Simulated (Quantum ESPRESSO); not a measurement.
NbW: equation of state with PBEsol

NbW:

```xyz
2
Lattice="1.6174 -2.2736 0.0000 1.6174 2.2736 0.0000 0.0000 0.0000 4.5985" Properties=species:S:1:pos:R:3 pbc="T T T"
W     1.6174    0.0000    2.2992
Nb    0.0000    0.0000    0.0000
```

The cell comes from a database or a generator and needn't be the stable form of this composition.

```
Program             : Quantum ESPRESSO 7.5
Task                : equation of state
Functional          : PBEsol
Potentials or basis : GBRV 1.5 PBEsol
Cutoff              : 762 eV
Density cutoff      : 6095 eV
k mesh              : 10 × 10 × 6
Occupations         : fermi-dirac, width 0.05 eV
Spin                : no spin polarisation
Mixing beta         : 0.5
Most SCF iterations : 120
SCF threshold       : 4e-10 Ry
```

```json
{
  "Equilibrium volume": "16.43 Å³/atom",
  "Bulk modulus at fixed shape and positions": "251 GPa",
  "Pressure derivative of the bulk modulus": "4.1"
}
```

Energy against volume, from the lowest point:
```
volume (Å³/atom)  energy (meV/atom)
          15.896              13.39
          16.234               0.89
          16.572               0.00
          16.911               9.56
          17.249              28.51
          17.587              55.92
          17.925              90.95
```

All runs of the series together: 3.6 min on 2 threads of Arm Neoverse V2, on a shared host.

Caveat: the cell was scaled at fixed shape and fractional positions, which overstates the stiffness of a crystal with free parameters, most of all of layers and chains. The run has no spin-orbit coupling, so splittings on W are missing.
